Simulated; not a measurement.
A plane-wave DFT run (scalar-relativistic PAW potentials unless the input names others): input and command.

```yaml
crystal:
  lattice:
    - [3.7908958006, 0.0, 0.0]
    - [0.0, 5.1008305048, 0.0]
    - [0.0, 0.0, 37.8628839904]
  atoms:
    - { symbol: S, position: [0.25, 0.6324450293, 0.4237235162] }
    - { symbol: S, position: [0.25, 0.2242192399, 0.4237352265] }
    - { symbol: Zr, position: [0.75, 0.4283721481, 0.4638371361] }
    - { symbol: S, position: [0.75, 0.9283694895, 0.4878917983] }
    - { symbol: S, position: [0.25, 0.4283792365, 0.5121082017] }
    - { symbol: Zr, position: [0.25, 0.9283765779, 0.5361628639] }
    - { symbol: S, position: [0.75, 0.1325294861, 0.5762647735] }
    - { symbol: S, position: [0.75, 0.7243036967, 0.5762764838] }
  periodic: [true, true, false]
basis:
  ecutwfc: 420
kpoints:
  mp_grid: { grid: [0, 6, 1] }
hamiltonian:
  xc: pbe
  dispersion: d3bj
scf:
  occupations: { method: gaussian, width: 0.02 }
  max_iter: 80
output:
  forces: true
  eigenvalues: true
  stress: true
```

```bash
dft run input.yaml --threads 2 --pin off --max-ram 5120MiB --backend cpu --events-out ev --progress --plain --runs-dir out
```

Problem. What is wrong with this input?

Solution. The program refuses it, because of a mesh with a zero (kpoints.mp_grid.grid: [8, 6, 1] → [0, 6, 1]). With the sound run's settings it is accepted.

Abridged log:
```
Error: invalid value for `kpoints.mp_grid.grid`: each dimension must be in 1..=255
```